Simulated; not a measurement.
Relaxing NbRu

Computed with DFT PBEsol, scalar-relativistic, plane waves, PAW. Run with 420 eV cutoff, 18×18×16 k-mesh, Gaussian smearing of 0.10 eV, no spin polarisation.

What was changed: uniaxial strain along c, with a, b and atoms relaxed: -3.0 %.

Command:

```bash
dft run input.yaml --threads 1 --pin off --max-ram 2560MiB --backend cpu --events-out ev --progress --plain --runs-dir out
```

Input:

```yaml
crystal:
  lattice:
    - [3.0481733691, 0.0, 0.0]
    - [0.0, 3.0481733691, 0.0]
    - [0.0, 0.0, 3.2806971348]
  atoms:
    - { symbol: Nb, position: [0.0, 0.0, 0.0] }
    - { symbol: Ru, position: [0.5, 0.5, 0.5] }
basis:
  ecutwfc: 420
kpoints:
  mp_grid: { grid: [18, 18, 16] }
hamiltonian:
  xc: pbesol
scf:
  occupations: { method: gaussian, width: 0.1 }
output:
  forces: true
  stress: true
  eigenvalues: true
relax:
  adjacent_minimum: "off"
  f_tol: 0.008
  max_steps: 40
  cell: { stress_tol: 0.015, fix: [c, angles] }
```

F is the free energy. Steps run on the plane waves of an earlier cell, but the last one, and at times one on the way, on a freshly chosen basis, so a repeated geometry can differ a little in energy. The held parts of the cell keep their stress, so P needn't end at zero.

Steps:

| step | F − F(1) (eV) | largest force component (eV/Å) | V (Å³/atom) | P (GPa) |
| --- | --- | --- | --- | --- |
| 1 | 0.0000 | 0.000 | 15.241 | 3.95 |
| 2 | 0.0032 | 0.000 | 15.587 | -1.89 |
| 3 | -0.0019 | 0.000 | 15.377 | 1.57 |
| 4 | -0.0019 | 0.000 | 15.372 | 1.65 |
| 5 | -0.0020 | 0.000 | 15.372 | 1.65 |

Relaxed structure:

```yaml
crystal:
  lattice:
    - [3.06125, 0.00000, 0.00000]
    - [0.00000, 3.06125, 0.00000]
    - [0.00000, 0.00000, 3.28070]
  atoms:
    - { symbol: Nb, position: [0.00000, 0.00000, 0.00000] }
    - { symbol: Ru, position: [0.50000, 0.50000, 0.50000] }
```

It takes space group P4/mmm (No. 123, tetragonal). Conventional cell: a = 3.061 Å, b = 3.061 Å, c = 3.281 Å, α = 90.00°, β = 90.00°, γ = 90.00°. Around Nb (site symmetry 4/mmm) lie 8 Ru at 2.72 Å and 4 Nb at 3.06 Å. Ru (site symmetry 4/mmm) has 8 Nb at 2.72 Å and 4 Ru at 3.06 Å as nearest neighbours.

The run converged. It took 85 s on 1 thread of Arm Neoverse V1, on a shared host, peak memory 0.53 GiB.